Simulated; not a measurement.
Input and command of a plane-wave DFT calculation:

```yaml
crystal:
  lattice:
    - [4.7885, 0.0, 0.0]
    - [0.0, 5.7782, 0.0]
    - [0.0, 0.0, 3.5821]
  atoms:
    - { symbol: Fe, position: [0.0, 0.0, 0.0], spin: 5.0 }
    - { symbol: Fe, position: [0.5, 0.5, 0.5], spin: 5.0 }
    - { symbol: Se, position: [0.2148, 0.3692, 0.0] }
    - { symbol: Se, position: [0.7852, 0.6308, 0.0] }
    - { symbol: Se, position: [0.7148, 0.1308, 0.5] }
    - { symbol: Se, position: [0.2852, 0.8692, 0.5] }
basis:
  ecutwfc: 420
kpoints:
  mp_grid: { grid: [8, 6, 10] }
hamiltonian:
  xc: pbe
scf:
  occupations: { method: gaussian, width: 0.02 }
output:
  forces: true
  stress: true
  eigenvalues: true
  populations: true
magnetization:
  spin_polarized: true
```

```bash
dft run input.yaml --threads 1 --pin off --max-ram 2560MiB --backend cpu --events-out ev --progress --plain --runs-dir out
```

Processor: Arm Neoverse V1, 1 thread, on a host shared with other jobs.

Estimate time, memory and problem size.

About 3.2 min on 1 thread of Arm Neoverse V1, with other jobs on the host, peak memory 1.1 GiB. It solves 64 bands at 120 k points (the mesh reduced by the symmetry that the task leaves, which can be less than the crystal's) with about 1917 plane waves, in 15 SCF iterations.
